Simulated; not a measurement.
The system is SiO2.

```
CELL_PARAMETERS angstrom
5.06052 0.00000 0.00000
-2.53026 4.38254 0.00000
0.00000 0.00000 5.54135
ATOMIC_POSITIONS crystal
Si 0.50000 0.00000 0.00000
Si 0.50000 0.50000 0.66667
Si 0.00000 0.50000 0.33333
O 0.20861 0.79139 0.16667
O 0.20861 0.41721 0.50000
O 0.41721 0.20861 0.83333
O 0.79139 0.20861 0.16667
O 0.79139 0.58279 0.50000
O 0.58279 0.79139 0.83333
```

The cell comes from a database or a generator and needn't be the stable form of this composition.

| Quantity | Value |
| --- | --- |
| Program | unnamed code |
| Task | relaxation of cell and atoms |
| Functional | PBE |
| Potentials or basis | built-in PAW |
| Cutoff | 420 eV (not typed: the program's choice for these potentials) |
| k mesh | 6 × 6 × 5 |
| Occupations | fermi-dirac, width 0.05 eV |
| Spin | no spin polarisation |

At the start: volume 13.66 Å³/atom.

Problem. How do energy, volume and symmetry change on relaxing?

Solution. It ends after 7 steps and the volume is 14.01 Å³/atom (+2.6 %); space group P6_422 (No. 181, to 0.05 Å).

Step by step:
| step | energy change (eV) | largest force (eV/Å) | volume (Å³) |
| --- | --- | --- | --- |
| 1 | 0.0000 | 0.2477 | 122.90 |
| 2 | -0.0307 | 0.1517 | 124.45 |
| 3 | -0.0386 | 0.0478 | 126.06 |
| 4 | -0.0399 | 0.0006 | 125.92 |
| 5 | -0.0522 | 0.0006 | 125.92 |
| 6 | -0.0518 | 0.0001 | 126.07 |
| 7 | -0.0523 | 0.0001 | 126.07 |

Final structure:
```yaml
crystal:
  lattice:
    - [5.10537, 0.00000, 0.00000]
    - [-2.55269, 4.42138, 0.00000]
    - [0.00000, 0.00000, 5.58506]
  atoms:
    - { symbol: Si, position: [0.50000, 0.00000, 0.00000] }
    - { symbol: Si, position: [0.50000, 0.50000, 0.66667] }
    - { symbol: Si, position: [0.00000, 0.50000, 0.33333] }
    - { symbol: O, position: [0.20802, 0.79198, 0.16667] }
    - { symbol: O, position: [0.20802, 0.41604, 0.50000] }
    - { symbol: O, position: [0.41604, 0.20802, 0.83333] }
    - { symbol: O, position: [0.79198, 0.20802, 0.16667] }
    - { symbol: O, position: [0.79198, 0.58396, 0.50000] }
    - { symbol: O, position: [0.58396, 0.79198, 0.83333] }
```

Caveat: the plane-wave basis is chosen anew once the cell has moved, so the energies of steps on either side of that aren't comparable; the pressure holds a Pulay correction of +0.6 GPa for the finite cutoff.

Time and hardware: the PBE cell relaxation behind this (9 atoms in its input) took 27 s of wall time on 4 threads of Arm Neoverse N1, with a peak memory of 0.43 GiB. The command was `dft run input.yaml --threads 4 --pin off --max-ram 11264MiB --backend cpu --events-out ev --progress --plain --runs-dir out`. The host was shared with other jobs. The program was a development build.
